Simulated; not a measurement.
Crystal: Ta2O5.

```
CELL_PARAMETERS angstrom
3.40078 0.00000 0.00000
-0.00806 3.86025 0.00000
-0.69986 -0.10829 8.18171
ATOMIC_POSITIONS crystal
Ta 0.51129 0.99623 0.53826
Ta 0.90726 0.00856 0.98015
O 0.58029 0.00034 0.77399
O 0.98289 0.98619 0.43012
O 0.47247 0.00858 0.10143
O 0.49368 0.49348 0.54791
O 0.99212 0.50661 0.95813
```

The cell comes from a database or a generator and needn't be the stable form of this composition.

* Program: an electronic-structure code
* Task: relaxation of cell and atoms
* Functional: PBEsol
* Dispersion: D3(BJ)
* Potentials or basis: built-in PAW
* Cutoff: 420 eV (not typed: the program's choice for these potentials)
* k mesh: 8 × 7 × 4
* Occupations: fermi-dirac, width 0.05 eV
* Spin: no spin polarisation

At the start: volume 15.34 Å³/atom.

How do energy, volume and symmetry change on relaxing?

It ends after 20 steps and the volume is 13.66 Å³/atom (-11.0 %); space group Cmmm (No. 65, to 0.05 Å).

Step by step:
| step | energy change (eV) | largest force (eV/Å) | volume (Å³) |
| --- | --- | --- | --- |
| 1 | 0.0000 | 0.4317 | 107.41 |
| 2 | -0.1615 | 0.2760 | 99.15 |
| 3 | -0.1971 | 0.2797 | 97.10 |
| 4 | -0.3206 | 0.6344 | 94.29 |
| 5 | -0.6124 | 1.1681 | 91.20 |
| 6 | -0.7425 | 1.9111 | 88.41 |
| 7 | -0.8898 | 1.2635 | 93.86 |
| 8 | -1.1683 | 0.4973 | 94.24 |
| 9 | -1.2022 | 0.0635 | 94.82 |
| 10 | -1.2065 | 0.0439 | 95.12 |
| 11 | -1.2067 | 0.0167 | 95.08 |
| 12 | -1.2067 | 0.0009 | 95.10 |
| 13 | -1.2762 | 0.0050 | 95.10 |
| 14 | -1.2858 | 0.0391 | 95.55 |
| 15 | -1.2863 | 0.0067 | 95.56 |
| 16 | -1.2895 | 0.0068 | 95.56 |
| 17 | -1.2898 | 0.0018 | 95.58 |
| 18 | -1.2900 | 0.0019 | 95.58 |
| 19 | -1.2900 | 0.0027 | 95.60 |
| 20 | -1.2901 | 0.0027 | 95.60 |

Final structure:
```
Ta O
1.0
     3.81778    0.00515   -0.26760
    -0.00320    3.85123    0.02844
    -1.42966   -0.05016    6.60170
Ta O
2 5
Direct
  0.55892 0.99986 0.46930
  0.85255 0.00014 0.05358
  0.70581 0.00000 0.76144
  0.01955 0.99999 0.39120
  0.39186 0.00001 0.13164
  0.55265 0.49996 0.46221
  0.85865 0.50004 0.06063
```

Caveat: the plane-wave basis is chosen anew once the cell has moved, so the energies of steps on either side of that aren't comparable; the pressure holds a Pulay correction of +0.7 GPa for the finite cutoff; the PAW data sets come from PBE, with cores solved anew for the run's functional, which leaves a small shift of forces and pressure.

The PBEsol+D3(BJ) cell relaxation behind this (7 atoms in its input) took 4.2 min of wall time on 4 threads of Arm Neoverse V1, with a peak memory of 0.66 GiB. The command was `dft run input.yaml --threads 4 --pin off --max-ram 11264MiB --backend cpu --events-out ev --progress --plain --runs-dir out`. The host was shared, and the program was a development build.
